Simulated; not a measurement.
# TiCl3: a closer look at a trial structure

Aim: for this structure of TiCl3, see whether it has a gap, which orbitals make up the states near it and how charge is shared, tighten the relaxation and compute its phonons.

Method: DFT PBE, scalar-relativistic, plane waves, PAW.

2 further runs of the same task are left out: 1 for a known fault of the program, 1 set aside as unsound or not needed.

## Step 1: The structure to begin with

Symmetry: P6_3/mcm, No. 193, hexagonal system. The conventional cell has a = 7.087 Å, b = 7.087 Å, c = 5.717 Å, α = 90.00°, β = 90.00°, γ = 120.00°. Ti (site symmetry -3m) is surrounded by 6 Cl at 2.41 Å. Cl (site symmetry m2m) has 2 Ti at 2.41 Å as nearest neighbours.

As a file:

```cif
data_structure
_symmetry_space_group_name_H-M 'P 1'
_symmetry_Int_Tables_number 1
_cell_length_a 7.0866
_cell_length_b 7.0866
_cell_length_c 5.7167
_cell_angle_alpha 90.000
_cell_angle_beta 90.000
_cell_angle_gamma 120.000
_cell_volume 248.63
loop_
_atom_site_label
_atom_site_type_symbol
_atom_site_fract_x
_atom_site_fract_y
_atom_site_fract_z
_atom_site_occupancy
Ti1 Ti 0.00000 0.00000 0.00000 1
Ti2 Ti 0.00000 0.00000 0.50000 1
Cl1 Cl 0.27440 0.00000 0.25000 1
Cl2 Cl 0.27440 0.27440 0.75000 1
Cl3 Cl 0.00000 0.27440 0.25000 1
Cl4 Cl 0.72560 0.00000 0.75000 1
Cl5 Cl 0.72560 0.72560 0.25000 1
Cl6 Cl 0.00000 0.72560 0.75000 1
```

At a tolerance of 0.05 Å it has space group P6_3/mcm (No. 193); it has 31.08 Å³/atom, an uncorrected energy of -1.68 eV/atom over the elements.

## Step 2: Bands, states and charges

File input.yaml:

```yaml
crystal:
  lattice:
    - [7.0866049036, 0.0, 0.0]
    - [-3.5433024518, 6.1371798731, 0.0]
    - [0.0, 0.0, 5.7166557497]
  atoms:
    - { symbol: Ti, position: [0.0, 0.0, 0.0], spin: 0.2 }
    - { symbol: Ti, position: [0.0, 0.0, 0.5], spin: 0.2 }
    - { symbol: Cl, position: [0.2744045847, 0.0, 0.25] }
    - { symbol: Cl, position: [0.2744045847, 0.2744045847, 0.75] }
    - { symbol: Cl, position: [0.0, 0.2744045847, 0.25] }
    - { symbol: Cl, position: [0.7255954153, 0.0, 0.75] }
    - { symbol: Cl, position: [0.7255954153, 0.7255954153, 0.25] }
    - { symbol: Cl, position: [0.0, 0.7255954153, 0.75] }
basis:
  ecutwfc: 420
kpoints:
  mp_grid: { grid: [6, 6, 8] }
  band_path:
    path:
      - [[0.0, 0.0, 0.0], [0.5, 0.0, 0.0], [0.33333333, 0.33333333, 0.0], [0.0, 0.0, 0.0], [0.0, 0.0, 0.5], [0.5, 0.0, 0.5], [0.33333333, 0.33333333, 0.5], [0.0, 0.0, 0.5]]
      - [[0.5, 0.0, 0.5], [0.5, 0.0, 0.0]]
      - [[0.33333333, 0.33333333, 0.5], [0.33333333, 0.33333333, 0.0]]
    npoints: 14
hamiltonian:
  xc: pbe
scf:
  occupations: { method: gaussian, width: 0.1 }
  n_extra_bands: 20
output:
  forces: true
  stress: true
  eigenvalues: true
  populations: true
  dos: { projected: true, de: 0.02, nscf_kmesh: { grid: [8, 8, 10] } }
  bader: true
  write_density: true
  write_potential: true
  elf: true
  volumetric_format: npy
magnetization:
  spin_polarized: true
checkpoint:
  read: start.run
  write: ck
  compress: false
  write_wavefunctions: false
  write_every: 100000
```

Run with:

```console
dft run input.yaml --threads 1 --pin off --max-ram 2560MiB --backend cpu --events-out ev --progress --plain --runs-dir out
```

The log of the run:

```text
Warning: RAYON_NUM_THREADS=1 ignored (pool sized by the plan → 1); use --threads N
scf.n_extra_bands = 20 over 33 filled bands (N_el = 66.0): the run solves 53 bands
Engine: dft, x86_64-unknown-linux-gnu
Pseudopotentials: kind: paw
Pseudopotential: Ti, paw, valence charge 12, recommended cutoff 420 eV (normal), Ti.paw
Pseudopotential: Cl, paw, valence charge 7, recommended cutoff 420 eV (normal), Cl.paw
Functional definition: PBE
  parameter kappa = 0.804
  parameter beta = 0.06672455060314922
  exchange = pbe_x(kappa = kappa, mu = beta*pi^2/3)
  correlation = pbe_c(beta = beta)
Crystal: 8 atoms, lattice volume = 248.627 Å³
Basis set: ecut = 420 eV, 4885 PW (Γ), exchange–correlation on 96×96×80 points (8 copies of the dense FFT grid, shifted against one another)
Bands: 53, of which v1, the nominal top of the filled ones, is band 33 counted from 1 (32 counted from 0)
Symmetry: 24 space group operations
Space group: P63/mcm (ITA 193), of the structure as read, at distance tolerance 6.3e-5 Å
Magnetic group: BNS 193.253 (UNI 1483), of the structure as read, at distance tolerance 6.3e-5 Å
k-points: 35 of 288
Non-local potential: Ti, projectors of the file, l = 0: 3, l = 1: 2, l = 2: 3, l = 3: 1
Non-local potential: Cl, projectors of the file, l = 0: 2, l = 1: 2, l = 2: 2
PAW form: soft (Blöchl's): semilocal exchange-correlation on the pseudo side does not see the compensation charge
PAW one-centre angular grid: Ti, 590 points (default); XC on 64 Gauss nodes
PAW one-centre angular grid: Cl, 110 points (default); XC on 64 Gauss nodes
Initial density: read from a saved state, or passed on in memory by an earlier SCF of this step, an earlier step, the calling program or the single point that the run made first
Starting moments: Σ|m| = 0.4 μB on 2 of 8 sites; this step starts from the density that it was given
Initial wavefunctions: pseudopotential atomic-orbital guess
Functional: x = pbe(κ = 0.804, μ = 0.2195149727645171), c = pbe(β = 0.06672455060314922)
iter 1 solved again at ethr=4.27e-7 eV; its pass at ethr=3.10e-3 eV (dr2=2.82e-4 eV) is discarded
SCF iter   1: F=—  HF=-11489.417458 eV  |F-HF|=—  |Δ(HF+E_count)|=         —  Δρ=7.07e-7 (↑6.89e-7 ↓7.07e-7)  dr2=4.25e-9  dr2_m=3.76e-13  M=0.247 μB ∫|m|=0.274 μB  β_m=0.30  ethr=4.27e-7  ⟨swp⟩=3.4  Hψ=26544  notcnv=0
eigensolver tolerance schedule: the retry pair's looser diagonalisation over-reported the residual by 66274.38 of it (diagonalisation noise at an unbounded share of the residual, at the tolerance the schedule requests for it); recorded, not acted on — ethr = c·dr2/N_el stays at c = 1.0e-1
preconditioner: auto → Resta (q_TF=auto, 2.187 Å⁻¹)  ε∞=3.1  [insulator: Δε(μ)=0.327 eV  Ē_g=11.455 eV  σ=0.100 eV  W_gap=0.80  n_scr=44 (ndim 8)  ℏωp=16.7 eV  f_vac=0.289  D(μ)=6.27/eV (n_scr^D=44)  ε∞_Penn≈3.1]
spin=Collinear: Resta preconditioning applied to the charge; magnetization (m = ρ↑ − ρ↓) channel mixes plain (no charge-response kernel on spin).
SCF iter   2: F=—  HF=-11489.417560 eV  |F-HF|=—  |Δ(HF+E_count)|=   1.02e-4  Δρ=2.46e-7 (↑2.43e-7 ↓2.46e-7)  dr2=8.21e-10  dr2_m=5.82e-14  M=0.247 μB ∫|m|=0.274 μB  β_m=0.26  ethr=6.45e-12  ⟨swp⟩=15.5  Hψ=24736  notcnv=0
SCF iter   3: F=-11489.417560 eV  HF=-11489.417560 eV  |F-HF|=1.80e-10  |Δ(HF+E_count)|=  1.26e-10  Δρ=1.72e-7 (↑1.68e-7 ↓1.72e-7)  dr2=2.82e-10  dr2_m=2.55e-14  M=0.247 μB ∫|m|=0.274 μB  ethr=1.24e-12  ⟨swp⟩=4.0  Hψ=13642  notcnv=0
SCF 1 converged in 3 iterations: F = -11489.417560 eV  dr2 = 2.82e-10
NSCF: frozen V_eff on 129 k-points
NSCF: frozen V_eff on 60 k-points
SCF converged after 3 iterations
Magnetization: 0.2474 μB (33.1237 up, 32.8763 down)
Absolute magnetization: 0.2735 μB (∫|ρ↑−ρ↓|, with the PAW one-centre terms)
Spin contamination: 0.0004 ħ² per cell (⟨S²⟩ above its minimum at these occupations)
Per-site moments (μB) at R_I (Å): [(0.09934809199053017, 0.9954819492992345), (0.09934809199053017, 0.9954819492992345), (-0.0004552827340841817, 0.9954819492992347), (-0.0004552827340842143, 0.9954819492992345), (-0.000455282734084177, 0.9954819492992345), (-0.0004552827340842203, 0.9954819492992345), (-0.00045528273408420705, 0.9954819492992345), (-0.00045528273408426033, 0.9954819492992345)]
Free energy (F): -11489.417560 eV
Harris-Foulkes:  -11489.417560 eV  (|F-HF|=1.80e-10)
Internal energy: -11489.386211 eV  (E = F + TS)
E sigma→0 (E₀):  -11489.401886 eV
Entropy (-TS):   -0.031349 eV (-3.919 meV/atom)
Fermi energy:    3.054462 eV
--- Per-component energies (eV) ---
  E_band       = -809.905429
  E_kinetic    = 1507.797939
  E_local      = -6496.113922  (includes V_loc(G=0)·N_el)
  E_nonlocal   = 184.754179
  E_hartree    = 2643.857983
  E_xc         = -836.863814
  E_vxc        = -974.823207  (∫ρ·V_xc dr)
  E_paw        = -6048.712767  (= ΣΔE_a)
  E_vpaw       = -319.236712  (= ΣTr[D̂ρ^β])
  E_aug_tail   = 0.000805  (compensation charges beyond the density's cutoff)
  E_ewald      = -2444.106614
  E_smearing   = -0.031349  (= −TS)
  E_closure    = 0.000000  (closes the sum)
  Σ components = -11489.417560   (vs F -11489.417560, Δ=0.00e0)
--- Forces (eV/Å), atoms counted from 1 ---
  atom   1  Ti    -0.00000000     0.00000000     0.00000000
  atom   2  Ti    -0.00000000     0.00000000     0.00000000
  atom   3  Cl    -0.00058384     0.00000000     0.00000000
  atom   4  Cl    -0.00029192    -0.00050562     0.00000000
  atom   5  Cl     0.00029192    -0.00050562     0.00000000
  atom   6  Cl     0.00058384    -0.00000000     0.00000000
  atom   7  Cl     0.00029192     0.00050562     0.00000000
  atom   8  Cl    -0.00029192     0.00050562     0.00000000
  max |Σ_I F_I| component: 4.34e-19 eV/Å
--- Stress (GPa, compression-positive) ---
        0.010219      -0.000000       0.000000
       -0.000000       0.010219       0.000000
        0.000000       0.000000      -0.004531
  P = ⅓ Tr σ = 0.0053 GPa (0.053 kbar)
--- Band table (eV; the first three rows and the last of 70) ---
  k-point 0 ↑: bands = ["-55.5533", "-55.5034", "-31.9617", "-31.9617", "-31.8992", "-31.8992", "-31.7081", "-31.2645", "-13.6966", "-12.9902", "-12.9902", "-12.9808", "-12.9808", "-12.8805", "-3.3554", "-3.0845", "-2.5594", "-2.5594", "-1.9550", "-1.6927", "-1.6927", "-1.6378", "-1.6378", "-1.4433", "-1.4433", "-1.3489", "-1.3489", "-0.8702", "-0.3759", "-0.3759", "-0.0601", "0.0280", "1.7525", "3.2305", "3.2305", "3.2618", "3.2618", "4.4349", "4.4349", "4.8756", "5.1935", "5.1935", "6.7032", "8.7136", "9.2025", "9.7060", "10.1886", "10.1886", "10.5419", "10.8245", "10.8245", "11.4815", "11.7506"]
  k-point 1 ↑: bands = ["-55.5514", "-55.5053", "-31.9593", "-31.9593", "-31.9016", "-31.9016", "-31.6917", "-31.2819", "-13.6681", "-12.9894", "-12.9894", "-12.9807", "-12.9807", "-12.9148", "-3.3079", "-3.0079", "-2.5328", "-2.5328", "-1.9943", "-1.8236", "-1.8236", "-1.7711", "-1.7711", "-1.4202", "-1.4202", "-1.1534", "-1.1534", "-0.8406", "-0.3300", "-0.3300", "-0.2386", "-0.0121", "1.8881", "3.2233", "3.2233", "3.2434", "3.2434", "4.4867", "4.4867", "4.7156", "5.1917", "5.1917", "6.8466", "8.6430", "9.3826", "9.7546", "10.1598", "10.1598", "10.5837", "10.7021", "10.7021", "11.3180", "11.6154"]
  k-point 2 ↑: bands = ["-55.5460", "-55.5107", "-31.9526", "-31.9526", "-31.9084", "-31.9084", "-31.6447", "-31.3311", "-13.5862", "-13.0109", "-12.9873", "-12.9873", "-12.9806", "-12.9806", "-3.1736", "-2.8068", "-2.4653", "-2.4653", "-2.0847", "-1.9868", "-1.9868", "-1.9540", "-1.9540", "-1.4883", "-1.4883", "-0.8313", "-0.8313", "-0.7548", "-0.6669", "-0.2375", "-0.2375", "-0.1229", "2.2194", "3.1968", "3.1968", "3.2013", "3.2013", "4.2998", "4.6310", "4.6310", "5.1765", "5.1765", "7.2300", "8.5337", "9.7671", "9.8956", "10.0993", "10.0993", "10.4364", "10.4364", "10.6399", "10.9299", "11.3222"]
  k-point 34 ↓: bands = ["-55.4128", "-55.4128", "-31.7923", "-31.7923", "-31.7923", "-31.7923", "-31.4225", "-31.4225", "-13.2815", "-13.2815", "-12.9964", "-12.9964", "-12.9964", "-12.9964", "-2.7834", "-2.7834", "-2.2896", "-2.2896", "-2.2896", "-2.2896", "-1.8641", "-1.8641", "-1.8641", "-1.8641", "-1.5713", "-1.5713", "-0.3511", "-0.3511", "-0.3511", "-0.3511", "-0.2676", "-0.2676", "3.2816", "3.2816", "3.2816", "3.2816", "3.3207", "3.3207", "4.8742", "4.8742", "4.8742", "4.8742", "8.9117", "8.9117", "9.1214", "9.1214", "9.1214", "9.1214", "10.9726", "10.9726", "11.0723", "11.0723", "11.0723"]
--- Löwdin populations: 8 sites ---
  site symbol       q [e]    m [muB]
     0     Ti     11.0786     0.1225
     1     Ti     11.0786     0.1225
     2     Cl      7.2567    -0.0006
     3     Cl      7.2567    -0.0006
     4     Cl      7.2567    -0.0006
     5     Cl      7.2567    -0.0006
     6     Cl      7.2567    -0.0006
     7     Cl      7.2567    -0.0006
  spilling = 0.004589 (of n_electrons = 66.000000)
--- Bader charges: 8 sites ---
  site symbol  charge [e]  shift [e]    m [muB]
     0     Ti      1.7435     0.0007     0.1108
     1     Ti      1.7435     0.0007     0.1108
     2     Cl     -0.5812     0.0002     0.0043
     3     Cl     -0.5812     0.0002     0.0043
     4     Cl     -0.5812     0.0002     0.0043
     5     Cl     -0.5812     0.0002     0.0043
     6     Cl     -0.5812     0.0002     0.0043
     7     Cl     -0.5812     0.0002     0.0043
  estimated error of the sums over rays = 4.9e-4 e
```

Run time: 2.7 min. Hardware: 1 thread of Intel Xeon 6975P-C (Granite Rapids), shared host; peak memory 1.6 GiB.

start.run is the saved state of the run that this one goes on from.

By site:

| atom | moment in the atom's sphere (μB) | Löwdin electrons | Bader charge (e) | Bader volume (Å³) |
| --- | --- | --- | --- | --- |
| Ti1 | 0.10 | 11.08 | +1.74 | 9.3 |
| Ti2 | 0.10 | 11.08 | +1.74 | 9.3 |
| Cl3 | 0.00 | 7.26 | -0.58 | 32.1 |
| Cl4 | 0.00 | 7.26 | -0.58 | 32.1 |
| Cl5 | 0.00 | 7.26 | -0.58 | 32.1 |
| Cl6 | 0.00 | 7.26 | -0.58 | 32.1 |
| Cl7 | 0.00 | 7.26 | -0.58 | 32.1 |
| Cl8 | 0.00 | 7.26 | -0.58 | 32.1 |

The Löwdin counts miss 0.30 of the 66 electrons, which the atomic orbitals do not span, so they are no charges.

From bands.tsv, the levels nearest the Fermi level at the path's corners, in eV from the Fermi level:

```tsv
point	band 32 up	band 32 dn	band 33 up	band 33 dn	band 34 up	band 35 up	band 36 up	band 37 up
Γ	-3.03	-3.02	-1.30	-1.25	0.18	0.18	0.21	0.21
M	-2.92	-2.91	-1.30	-1.24	0.06	0.17	0.20	0.20
K	-2.90	-2.90	-1.30	-1.24	0.11	0.11	0.20	0.20
Γ	-3.03	-3.02	-1.30	-1.25	0.18	0.18	0.21	0.21
A	-3.35	-3.35	0.09	0.19	0.09	0.09	0.09	0.13
L	-3.34	-3.33	0.06	0.21	0.06	0.09	0.09	0.21
H	-3.33	-3.32	0.07	0.23	0.07	0.07	0.07	0.21
A	-3.35	-3.35	0.09	0.19	0.09	0.09	0.09	0.13
L	-3.34	-3.33	0.06	0.21	0.06	0.09	0.09	0.21
M	-2.92	-2.91	-1.30	-1.24	0.06	0.17	0.20	0.20
H	-3.33	-3.32	0.07	0.23	0.07	0.07	0.07	0.21
K	-2.90	-2.90	-1.30	-1.24	0.11	0.11	0.20	0.20
```

Counts of states by energy window (eV from the Fermi level), total and by projection:

```csv
from,to,total,Ti 3d,Cl 3p
-6,-5,11.24,1.41,9.29
-5,-4,11.45,1.48,9.75
-4,-3,10.81,0.22,10.51
-3,-2,0.60,0.00,0.60
-2,-1,0.68,0.56,0.10
-1,0,1.17,0.94,0.20
0,1,8.85,7.63,1.07
1,2,6.11,4.61,1.25
2,3,3.20,2.15,0.80
3,4,0.07,0.00,0.00
4,5,0.72,0.01,0.04
5,6,3.83,0.04,0.09
```

A further 30 or so states lie below the table's range.

Density in a lattice plane of the grid's cell (edges 7.09 and 5.72 Å, at 0.000 of the third edge), which holds Ti and Cl.

Ten even steps from ' ' (0.01 e/Å³) to '@' (10.12 e/Å³):
```
##++..                                      ::++
::..                              ......      ..
                              ............      
                              ....    ....      
                              ............      
::..                              ....        ..
##++..                                      ::++
@@%%--                                      --%%
##++::                                      ..++
::..        ....                              ..
        ............                            
        ....    ....                            
        ............                            
::..      ......                              ..
##++::                                      ..++
@@%%--                                      --%%
```
Columns run along the first of these edges and rows up along the second, over one cell in 24 and 16 even steps from the bottom left corner. Atoms in the plane (fractional): Ti at (0.00, 0.00), Ti at (0.00, 0.50), Cl at (0.27, 0.25), Cl at (0.73, 0.75).

ELF in the same plane.

Values, 10 rows by 12 columns:
```
0.72 0.27 0.03 0.03 0.01 0.00 0.07 0.66 0.84 0.86 0.61 0.31
0.27 0.13 0.09 0.04 0.01 0.00 0.35 0.85 0.82 0.55 0.82 0.25
0.26 0.13 0.09 0.04 0.01 0.00 0.35 0.85 0.82 0.56 0.82 0.25
0.70 0.28 0.03 0.03 0.01 0.00 0.08 0.66 0.83 0.85 0.60 0.32
0.00 0.69 0.10 0.37 0.36 0.12 0.00 0.12 0.36 0.37 0.10 0.69
0.70 0.32 0.60 0.85 0.83 0.66 0.08 0.00 0.01 0.03 0.03 0.28
0.26 0.25 0.82 0.56 0.82 0.85 0.35 0.00 0.01 0.04 0.09 0.13
0.27 0.25 0.82 0.55 0.82 0.85 0.35 0.00 0.01 0.04 0.09 0.13
0.72 0.31 0.61 0.86 0.84 0.66 0.07 0.00 0.01 0.03 0.03 0.27
0.00 0.71 0.09 0.36 0.36 0.11 0.00 0.11 0.36 0.36 0.09 0.71
```
Columns run along the first of these edges and rows up along the second, over one cell in 12 and 10 even steps from the bottom left corner. Atoms in the plane (fractional): Ti at (0.00, 0.00), Ti at (0.00, 0.50), Cl at (0.27, 0.25), Cl at (0.73, 0.75).

Both are smooth fields of the valence electrons: close to the nuclei they are not physical.

Spin density (up less down) in a lattice plane of the grid's cell (edges 7.09 and 5.72 Å, at 0.000 of the third edge), which holds Ti and Cl.

Ten even steps from ' ' (0.00 e/Å³) to '@' (0.11 e/Å³):
```
======..                                      ::
    ..                                          
                                                
                                                
                                                
    ..                                          
======..                                      ::
@@##==..                                  ..==##
==::                                      ..====
                                            ..  
                                                
                                                
                                                
                                            ..  
==::                                      ..====
@@##==..                                  ..==##
```
Columns run along the first of these edges and rows up along the second, over one cell in 24 and 16 even steps from the bottom left corner. Atoms in the plane (fractional): Ti at (0.00, 0.00), Ti at (0.00, 0.50), Cl at (0.27, 0.25), Cl at (0.73, 0.75).

Outside the cores ELF peaks at 0.90 beside Cl, off the lines to its neighbours, 0.8 Å from Cl; 0.87 in the shell around Cl, 0.8 Å from Cl.

(Continued in part 2 of 2.)
